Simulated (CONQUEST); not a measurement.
## YSn3 in CONQUEST: convergence with smearing width

Input of the first run (smearing width 0.4 eV); the others differ in this setting and in those tied to it:

File Conquest_input:

```
IO.Title YSn3
IO.Coordinates coords.dat
IO.FractionalAtomicCoords T
IO.Iprint 2
IO.Iprint_init 1
General.NumberOfSpecies 2
General.PseudopotentialType hamann
AtomMove.TypeOfRun static
AtomMove.FullStress T
Grid.GridCutoff 120
DM.SolutionMethod diagon
Diag.MPMesh T
Diag.GammaCentred T
Diag.MPMeshX 6
Diag.MPMeshY 6
Diag.MPMeshZ 6
Diag.kT 0.01469973
minE.SCTolerance 1e-6
SC.MaxIters 100
IO.AtomChargeOutput T
%block ChemicalSpeciesLabel
1 118.710 Sn
2 88.910 Y
%endblock
```

Contents of coords.dat:

```
    8.8823359229     0.0000000000     0.0000000000
    0.0000000000     8.8823359229     0.0000000000
    0.0000000000     0.0000000000     8.8823359229
4
  0.4879110000   0.5002700000   0.0080990000 1 T T T
  0.4957780000   0.0048100000   0.5083440000 1 T T T
  0.9948610000   0.4991460000   0.5008830000 1 T T T
  0.0070640000   0.0138090000   0.0019080000 2 T T T
```

Potentials or basis: PseudoDojo NC PBE, SZP, grid cutoff 120 Ha.

Launch:

```sh
$ OMP_NUM_THREADS=1 Conquest
```

The cell isn't the ideal one: atoms moved at random.

The cell is a database's computed one.

Hardware: 1 thread of AMD EPYC 9R45 96-Core Processor (Zen 5), on a shared host.

```tsv
smearing width	energy less the tightest run, at zero smearing (meV/atom)	pressure (GPa)	largest force (eV/Å)	SCF cycles	CPU time (s)	peak memory (GiB)
0.4 eV	3.06	3.54	0.461	6	31	0.78
0.3 eV	-0.75	3.17	0.468	6	31	0.78
0.2 eV	-1.73	2.95	0.474	6	31	0.78
0.1 eV	-0.30	2.87	0.472	6	31	0.78
0.05 eV	-0.17	2.84	0.468	6	31	0.78
0.025 eV	-0.24	2.84	0.466	6	31	0.78
0.01 eV	-0.08	2.84	0.466	6	31	0.78
0.005 eV	0.00	2.84	0.465	6	30	0.78
```

Against the tightest run, the energy stays within 1 meV/atom from 0.1 eV on; the pressure stays within 0.1 GPa from 0.1 eV on; the largest force stays within 0.005 eV/Å from 0.05 eV on. Narrower smearing needs a denser k mesh, so at a fixed mesh the narrowest width isn't the most accurate. The tightest run that finished is the yardstick and may itself not be fully converged.

Caveat, for the tightest run too: the atomic basis is small; the basis of atomic orbitals isn't converged, which shifts pressures, moduli and gaps.
